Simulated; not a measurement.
ZrSnTe: relaxation of cell and atoms with LDA+U

The system is ZrSnTe.

```
CELL_PARAMETERS angstrom
4.09708 0.00000 0.00000
0.00000 4.09708 0.00000
0.00000 0.00000 8.78584
ATOMIC_POSITIONS crystal
Te 0.00000 0.50000 0.38059
Te 0.50000 0.00000 0.61941
Sn 0.50000 0.50000 0.00000
Sn 0.00000 0.00000 0.00000
Zr 0.00000 0.50000 0.73643
Zr 0.50000 0.00000 0.26357
```

The cell comes from a database or a generator and needn't be the stable form of this composition.

```json
{"Program": "unnamed code", "Task": "relaxation of cell and atoms", "Functional": "LDA", "Potentials or basis": "built-in PAW", "Cutoff": "420 eV (not typed: the program's choice for these potentials)", "k mesh": "5 × 5 × 3", "Occupations": "fermi-dirac, width 0.05 eV", "Spin": "no spin polarisation", "Hubbard terms": "Zr d U = 2 eV", "Hubbard projectors": "ortho-atomic (the default)", "Double counting": "fll (the default)"}
```

```
Relaxed volume                         : 23.45 Å³/atom
Relaxed cell                           : a = 4.034 Å, b = 4.034 Å, c = 8.648 Å, α = 90.00°, β = 90.00°, γ = 90.00°
Space group after relaxing (to 0.05 Å) : P4/nmm (No. 129)
Energy gained by relaxing              : 14.6 meV/atom
Ionic steps                            : 5
Pressure after relaxing                : 0.0 GPa
Band gap on the k mesh                 : none (metal or under the smearing width)
```

Step by step:
```tsv
step	energy change (eV)	largest force (eV/Å)	volume (Å³)
1	0.0000	0.0813	147.48
2	-0.0880	0.0100	141.37
3	-0.0889	0.0403	140.61
4	-0.0892	0.0006	140.71
5	-0.0877	0.0006	140.71
```

Final structure:
```xyz
6
Lattice="4.0337 0.0000 0.0000 0.0000 4.0337 0.0000 0.0000 0.0000 8.6484" Properties=species:S:1:pos:R:3 pbc="T T T"
Te    0.0000    2.0168    3.3056
Te    2.0168    0.0000    5.3428
Sn    2.0168    2.0168    0.0000
Sn    0.0000    0.0000    0.0000
Zr    0.0000    2.0168    6.3635
Zr    2.0168    0.0000    2.2849
```

Levels at points of the mesh, in eV from the Fermi level:
| k point | band 40 | band 41 | band 42 | band 43 | band 44 | band 45 |
| --- | --- | --- | --- | --- | --- | --- |
| (0.00, 0.00, 0.00) | -1.25 | -1.25 | -0.60 | 0.05 | 0.22 | 0.70 |

Eigenvalues of the final occupation matrices:
| site | spin | trace | eigenvalues |
| --- | --- | --- | --- |
| site 1 | 1 | 1.57 | 0.26 0.27 0.28 0.38 0.38 |
| site 2 | 1 | 1.57 | 0.26 0.27 0.28 0.38 0.38 |

Run time: 34 s on 2 threads of Arm Neoverse V1 (shared host), peak memory 0.54 GiB.

Caveat: the plane-wave basis is chosen anew once the cell has moved, so the energies of steps on either side of that aren't comparable; U without spin polarisation on a metal has little footing; the PAW data sets come from PBE, with cores solved anew for the run's functional, which leaves a small shift of forces and pressure; the U is typed as a test and isn't derived for this compound. Spin-orbit coupling is left out, which matters for the levels of Te.
